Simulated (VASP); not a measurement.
Crystal: Ca3SnO.

```
CELL_PARAMETERS angstrom
4.83400 0.00000 0.00000
0.00000 4.83400 0.00000
0.00000 0.00000 4.83400
ATOMIC_POSITIONS crystal
Sn 0.00000 0.00000 0.00000
Ca 0.50000 0.50000 0.00000
Ca 0.50000 0.00000 0.50000
Ca 0.00000 0.50000 0.50000
O 0.50000 0.50000 0.50000
```

| Property | Result |
| --- | --- |
| Program | VASP 6.6.1 |
| Task | single point |
| Functional | PBE |
| Potentials or basis | VASP PAW PBE potentials, release 64 (Sn_d, Ca_sv, O) |
| Cutoff | 520 eV |
| k mesh | 6 × 6 × 6 |
| Occupations | fermi-dirac, width 0.05 eV |
| Spin | no spin polarisation |

On this cell: pressure 0.5 GPa; largest force zero by symmetry; band gap on the k mesh none (metal or under the smearing width).

The same run follows on a disturbed copy (atoms moved at random, drawn with an rms of 0.05 Å):

```
CELL_PARAMETERS angstrom
4.83400 0.00000 0.00000
0.00000 4.83400 0.00000
0.00000 0.00000 4.83400
ATOMIC_POSITIONS crystal
Sn 0.00240 0.00067 0.99517
Ca 0.50895 0.49783 0.99303
Ca 0.50771 0.99692 0.49873
Ca 0.99282 0.49026 0.49265
O 0.50262 0.49756 0.49653
```

What does the disturbed cell give?

The energy (extrapolated to zero smearing) moves by +4.1 meV/atom; pressure 0.6 GPa; largest force 0.452 eV/Å; band gap on the k mesh none (metal or under the smearing width).

Forces on the atoms (eV/Å):
```
Sn   0.019 -0.073  0.005
Ca  -0.236  0.016  0.085
Ca  -0.217 -0.052 -0.075
Ca   0.431  0.135  0.021
O    0.004 -0.027 -0.035
```

Time and hardware: of two timed runs behind this (PBE single point; inputs of 5 atoms), the shorter took 2.3 min of wall time and the longer 9.8 min, on one MPI rank of AMD EPYC 7R43 (Zen 3). Launch command: `mpirun -np 1 vasp_std > vasp.out`. The hosts were shared with other jobs.
